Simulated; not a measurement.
A run of the program is set up as follows.

The input input.yaml:

```yaml
crystal:
  lattice:
    - [0.0, 3.218, 3.218]
    - [3.218, 0.0, 3.218]
    - [3.218, 3.218, 0.0]
  atoms:
    - { symbol: La, position: [0.0, 0.0, 0.0] }
    - { symbol: Te, position: [0.5, 0.5, 0.5] }
kpoints:
  mp_grid: { grid: [7, 7, 7] }
scf:
  occupations: { method: gaussian, width: 0.017 }
hamiltonian:
  xc: pbe
  pseudopotentials: { kind: all_electron, lapw: { basis_error: 0.001 } }
output:
  forces: true
  stress: true
  eigenvalues: true
```

Potentials or basis: all-electron LAPW, scalar-relativistic.

Run with:

```bash
$ dft run input.yaml --threads 2 --pin off --max-ram 6144MiB --backend cpu --events-out ev --progress --plain --runs-dir out
```

Task: Estimate the pressure.

Result: 1.4 GPa.

Task: Estimate the band gap on the k mesh.

Result: None (metal or under the smearing width).

The run has no spin-orbit coupling, so splittings on La, Te are missing.

The PBE single point behind this (2 atoms in its input) needed 4.4 s (wall time) on 2 threads of Arm Neoverse V1, with a peak memory of 0.28 GiB. The host was shared with other jobs. The program was a development build.
